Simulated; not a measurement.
**Al2Au: the effect of target pressure**

Crystal: Al2Au.

```xyz
3
Lattice="0.0000 3.0000 3.0000 3.0000 0.0000 3.0000 3.0000 3.0000 0.0000" Properties=species:S:1:pos:R:3 pbc="T T T"
Au    0.0000    0.0000    0.0000
Al    4.5000    4.5000    4.5000
Al    1.5000    1.5000    1.5000
```

Alike in all runs:

* Program: an electronic-structure code
* Task: relaxation of cell and atoms
* Functional: PBEsol
* Potentials or basis: all-electron LAPW, scalar-relativistic
* Basis error allowed: 0.002 eV/atom
* k mesh: 8 × 8 × 8
* Occupations: fermi-dirac, width 0.05 eV
* Spin: no spin polarisation

Each run relaxes the cell or the atoms first.

Q: One run gave: relaxed volume 16.73 Å³/atom. Which target pressure did it use?
A. 10 GPa
B. 0 GPa
C. 20 GPa
D. 5 GPa
E. 30 GPa

A: A.

```csv
target pressure,relaxed volume (Å³/atom)
0 GPa,18.00
5 GPa,17.31
10 GPa,16.73
20 GPa,15.83
30 GPa,15.13
```

Caveats: the volume moved by over 15 % (some runs).

Cost: 5 timed runs behind this (PBEsol cell relaxation; inputs of 3 atoms) needed 7.5 to 20 s of wall time each (median 18 s), on 2 threads of Arm Neoverse V2. The hosts were shared, so the times are rough. The program was a development build.
